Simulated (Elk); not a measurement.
## InP: equation of state with PBE

InP:

```xyz
4
Lattice="4.1681 0.0000 0.0000 -2.0841 3.6097 0.0000 0.0000 0.0000 6.8400" Properties=species:S:1:pos:R:3 pbc="T T T"
In    0.0000    2.4065    0.0013
In    2.0841    1.2032    3.4213
P     0.0000    2.4065    2.5637
P     2.0841    1.2032    5.9837
```

Measurements of this composition are mostly on another form, of space group No. 216.

```yaml
Program: Elk 11.2.3 (patched build)
Task: equation of state
Functional: PBE
Potentials_or_basis: APW+lo converged
rgkmax: 10
k_mesh: 7 × 7 × 4
Occupations: fermi-dirac, width 0.05 eV
Spin: no spin polarisation
Local_orbitals_added_to_the_species_files: "[\"P d\"]"
Muffin-tin_radii: In 2.45, P 2.07 bohr
gmaxvr: 20
lmaxapw: 10
lmaxo: 8
nrmtscf: 1.5
nxlo: 2
lorbcnd: yes
nempty: 8
epspot: 1e-06
epsengy: 1e-05
maxscl: 120
tforce: yes
```

```json
{"Equilibrium volume": "26.45 Å³/atom (rough: see the caveat)", "Bulk modulus at fixed shape and positions": "59 GPa (rough)"}
```

Energy against volume, from the lowest point:
```
volume (Å³/atom)  energy (meV/atom)
          24.184              42.35
          24.699              24.19
          25.213              11.46
          25.728               3.56
          26.242               0.00
```

All runs of the series together: 35 min on 4 threads of Arm Neoverse V2, on a shared host.

Caveat: the minimum lies near or beyond the end of the volumes run; the cell was scaled at fixed shape and fractional positions, which overstates the stiffness of a crystal with free parameters, most of all of layers and chains.
